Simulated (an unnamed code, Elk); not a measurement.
Files that Elk wrote for NaCl, in atomic units. All numbers below come from DFT, PBE, all-electron APW+lo, Dirac cores, scalar-relativistic bands in Elk 11.2.3 with local patches.

```xyz
2
Lattice="0.0000 2.8317 2.8317 2.8317 0.0000 2.8317 2.8317 2.8317 0.0000" Properties=species:S:1:pos:R:3 pbc="T T T"
Na    0.0000    0.0000    0.0000
Cl    2.8317    2.8317    2.8317
```

Structure: COD 4320809, as refined from experiment and not relaxed. It was measured hot, at 423 K.

Settings: a Γ-centred 9×9×9 k mesh, Fermi–Dirac smearing of 0.0136 eV, R·Kmax = 8 on the mean sphere radius, lmax = 10, no spin polarisation; local orbitals for empty d or f shells were added to the species files; the unnamed code's LAPW agrees with Elk's plain run of this crystal within 0.15 eV in the gap (where the two part, Elk's levels and gaps are left out).

EVALCORE.OUT

```
Species :    1 (Na), atom :    1
 n =  1, l =  0, k =  1 :   -37.72953549    
Species :    2 (Cl), atom :    1
 n =  1, l =  0, k =  1 :   -100.7911221    
 n =  2, l =  0, k =  1 :   -8.980080167    
 n =  2, l =  1, k =  1 :   -6.777102083    
 n =  2, l =  1, k =  2 :   -6.714754115
```

LINENGY.OUT

```
Species : 1 (Na), atom : 1
 APW functions :
  l = 0, energy derivative = 0 :   0.1500000000    
  l = 1, energy derivative = 0 :   0.1500000000    
  l = 2, energy derivative = 0 :   0.1500000000    
  l = 3, energy derivative = 0 :   0.1500000000    
  l = 4, energy derivative = 0 :   0.1500000000    
  l = 5, energy derivative = 0 :   0.1500000000    
  l = 6, energy derivative = 0 :   0.1500000000    
  l = 7, energy derivative = 0 :   0.1500000000    
  l = 8, energy derivative = 0 :   0.1500000000    
  l = 9, energy derivative = 0 :   0.1500000000    
  l = 10, energy derivative = 0 :   0.1500000000    
 local-orbital functions :
  l.o. = 1, l = 0, energy derivative = 0 :   0.1500000000    
  l.o. = 1, l = 0, energy derivative = 1 :   0.1500000000    
  l.o. = 2, l = 1, energy derivative = 0 :   0.1500000000    
  l.o. = 2, l = 1, energy derivative = 1 :   0.1500000000    
  l.o. = 3, l = 0, energy derivative = 0 :   0.1500000000    
  l.o. = 3, l = 0, energy derivative = 0 :   -1.830161585    
  l.o. = 4, l = 1, energy derivative = 0 :   0.1500000000    
  l.o. = 4, l = 1, energy derivative = 0 :  -0.7955965476    
  l.o. = 5, l = 2, energy derivative = 0 :   0.3000000000    
  l.o. = 5, l = 2, energy derivative = 1 :   0.3000000000    
  l.o. = 6, l = 1, energy derivative = 0 :   0.1500000000    
  l.o. = 6, l = 1, energy derivative = 1 :   0.1500000000    
  l.o. = 6, l = 1, energy derivative = 2 :   0.1500000000    
  l.o. = 7, l = 2, energy derivative = 0 :   0.3000000000    
  l.o. = 7, l = 2, energy derivative = 1 :   0.3000000000    
  l.o. = 7, l = 2, energy derivative = 2 :   0.3000000000    
Species : 2 (Cl), atom : 1
 APW functions :
  l = 0, energy derivative = 0 :   0.1500000000    
  l = 1, energy derivative = 0 :   0.1500000000    
  l = 2, energy derivative = 0 :   0.1500000000    
  l = 3, energy derivative = 0 :   0.1500000000    
  l = 4, energy derivative = 0 :   0.1500000000    
  l = 5, energy derivative = 0 :   0.1500000000    
  l = 6, energy derivative = 0 :   0.1500000000    
  l = 7, energy derivative = 0 :   0.1500000000    
  l = 8, energy derivative = 0 :   0.1500000000    
  l = 9, energy derivative = 0 :   0.1500000000    
  l = 10, energy derivative = 0 :   0.1500000000    
 local-orbital functions :
  l.o. = 1, l = 0, energy derivative = 0 :   0.1500000000    
  l.o. = 1, l = 0, energy derivative = 1 :   0.1500000000    
  l.o. = 2, l = 1, energy derivative = 0 :   0.1500000000    
  l.o. = 2, l = 1, energy derivative = 1 :   0.1500000000    
  l.o. = 3, l = 0, energy derivative = 0 :   0.1500000000    
  l.o. = 3, l = 0, energy derivative = 0 :  -0.3731058219    
  l.o. = 4, l = 2, energy derivative = 0 :   0.3000000000    
  l.o. = 4, l = 2, energy derivative = 1 :   0.3000000000    
  l.o. = 5, l = 2, energy derivative = 0 :   0.3000000000    
  l.o. = 5, l = 2, energy derivative = 1 :   0.3000000000    
  l.o. = 5, l = 2, energy derivative = 2 :   0.3000000000
```

The reference level, the valence-band top, lies at -0.03262 Ha. How far below it, in eV, is the 1s level of the first atom?

1025.8 eV.

Wall-clock times with 2 atoms in the input: unnamed code, 6.7 s on one thread (processor not recorded). Some hosts were shared, so the times are rough. The unnamed code was a development build.
